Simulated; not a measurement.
SiO₂: moving Si off its site

SiO₂, P3_121, a = 5.018 Å, c = 5.507 Å. The program: PBE, PAW, 420 eV, Γ-centred 6×6×4 mesh on 9 atoms, Gaussian smearing 0.05 eV; no spin polarisation.

```yaml
crystal:
  lattice:
    - [4.34600, -2.50905, 0.00010]
    - [4.34600, 2.50905, 0.00010]
    - [0.00012, 0.00000, 5.50735]
  atoms:
    - { symbol: Si, position: [0.47612, 0.00012, 0.16667] }
    - { symbol: Si, position: [0.52368, 0.47632, 0.50000] }
    - { symbol: Si, position: [0.99988, 0.52388, 0.83333] }
    - { symbol: O, position: [0.25617, 0.58566, 0.70582] }
    - { symbol: O, position: [0.84177, 0.41448, 0.62752] }
    - { symbol: O, position: [0.58552, 0.15823, 0.37248] }
    - { symbol: O, position: [0.15799, 0.25643, 0.03921] }
    - { symbol: O, position: [0.41434, 0.74383, 0.29418] }
    - { symbol: O, position: [0.74357, 0.84201, 0.96079] }
```

Atom 1 (Si) moves by x along the unit vector (0.000, 1.000, 0.000), with its periodic images; all else is held. y is the free energy of the cell over the start, F the force along the path summed over the moved atoms.

| x (Å) | y (meV) | F (eV/Å) |
| --- | --- | --- |
| -0.200 | ? | ? |
| -0.160 | 500.4 | 6.01 |
| -0.120 | 287.2 | 4.64 |
| -0.080 | 130.4 | 3.19 |
| -0.040 | 33.3 | 1.65 |
| 0.000 | 0.0 | 0.00 |
| 0.080 | 144.9 | -3.73 |
| 0.120 | 336.3 | -5.88 |
| 0.160 | 618.2 | -8.26 |
| 0.200 | 1000.8 | -10.92 |

Fit y = c2 x² + c3 x³ + c4 x⁴ to the energies of the other rows, give the force constant, and predict energy and force of the missing row.

Least squares on the rows shown. y = 21357 x² + 14383 x³ + 19572 x⁴. The force constant is 2 c2 = 42.7 eV/Å² (for all images moving together, not for a lone atom). The force −dy/dx at the missing row is 7.44 eV/Å (computed 7.32). At x = -0.200 the fit asked for gives 770.5 meV. The run gave 767.2 meV, so the fit is 3.3 meV too high, a small miss on the scale of the series.

Cost: 10 runs of about 4.5 core-minutes in all, on Arm Neoverse V2 (shared hosts).

The silicon sits in a steep, single well along this line, and the well is lopsided: at every matched pair of displacements the positive side costs more, reaching 1000.8 meV at 0.200 Å against 767.2 meV at -0.200 Å. The geometry explains this. Positive motion drives the atom almost head-on into one of its short Si–O bonds, while negative motion points less directly at the remaining oxygens of the tetrahedron. Because repulsion on compression rises faster than the restoring pull on stretching, the more direct approach is the harder one, which gives the positive cubic term.

The overall stiffness reflects strong, polar Si–O bonds, with O–Si–O bending adding to the stretching. With the oxygens held, the framework cannot answer by turning its tetrahedra or opening the Si–O–Si hinges, so relaxation would probably lower the cost of the larger displacements. The curve therefore measures local bond stiffness and says little about the soft, cooperative tetrahedral rotations behind quartz's α–β transition.
